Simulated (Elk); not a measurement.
## Sc: Fourier components of the all-electron density

```xyz
4
Lattice="-3.0880 3.0880 2.7062 3.0880 -3.0880 2.7062 3.0880 3.0880 -2.7062" Properties=species:S:1:pos:R:3 pbc="T T T"
Sc    2.0768    1.0112    0.0000
Sc    1.0112    4.0992    0.0000
Sc    2.0768   -1.0112    2.7062
Sc    1.0112    2.0768    2.7062
```

Atom numbers follow the list: Sc1, Sc2, Sc3, Sc4.

The cell is the one relaxed in the Materials Project (mp-567308), not relaxed further here; entries there can be hypothetical.

These are results of Elk 11.2.3 with local patches, DFT, PBE, all-electron APW+lo, Dirac cores, scalar-relativistic bands, not measurements.

Settings: a Γ-centred 7×7×7 k mesh, Fermi–Dirac smearing of 0.0544 eV, R·Kmax = 8 on the mean sphere radius, lmax = 10, no spin polarisation; no run of a second program bears this one out, and levels, gaps and moments can depend on Elk's basis and start.

|F| is in electrons for the cell listed above (4 atoms), for atoms at rest (no thermal factor, no anomalous dispersion); h k l refer to that cell's reciprocal vectors, one member of each set of equal d and |F|.

Task: Which of the first 30 sets of reflections (by falling d) are absent or weaker than 0.005 e?

Result: 0 1 -1, 1 -2 2, 1 2 -1, 3 0 0, 3 -2 2.

Task: List the first reflections with d and |F|.

Result: 
```tsv
h k l	count	d (Å)	sin θ/λ (1/Å)	F modulus (e)
1 -1 0	4	4.3671	0.114	19.35
0 1 -1	8	4.0705	0.123	0.00
1 -1 1	4	3.0880	0.162	30.22
1 1 -1	2	2.7062	0.185	61.94
1 0 1	16	2.4602	0.203	45.13
0 2 -1	8	2.3004	0.217	15.55
0 0 2	4	2.1836	0.229	12.62
0 2 0	8	2.0353	0.246	26.06
1 -1 2	8	1.9530	0.256	28.07
1 -2 2	8	1.9242	0.260	0.00
1 2 -1	8	1.7318	0.289	0.00
1 -3 1	8	1.6994	0.294	11.10
2 -3 1	16	1.6331	0.306	2.38
0 2 1	16	1.5837	0.316	24.85
2 -2 -2	4	1.5440	0.324	26.71
1 2 0	16	1.5105	0.331	35.44
3 -3 0	4	1.4557	0.343	45.39
2 -1 2	16	1.4436	0.346	32.19
3 -3 1	8	1.3810	0.362	11.52
3 0 0	8	1.3568	0.369	0.00
2 2 -2	2	1.3531	0.370	43.47
3 -1 1	8	1.3411	0.373	24.24
2 2 -3	8	1.2925	0.387	11.20
4 -2 -1	8	1.2820	0.390	41.54
1 -4 2	16	1.2422	0.403	1.99
1 3 -3	8	1.2394	0.403	19.07
0 2 2	16	1.2301	0.406	10.62
2 -2 3	8	1.2112	0.413	8.64
0 1 -4	16	1.2042	0.415	1.76
3 -2 2	8	1.2042	0.415	0.00
```

Task: What is F(000)?

Result: The number of electrons in the cell, 84.

The Elk run behind this (4 atoms in its input) took 2.4 min on one thread (processor not recorded).
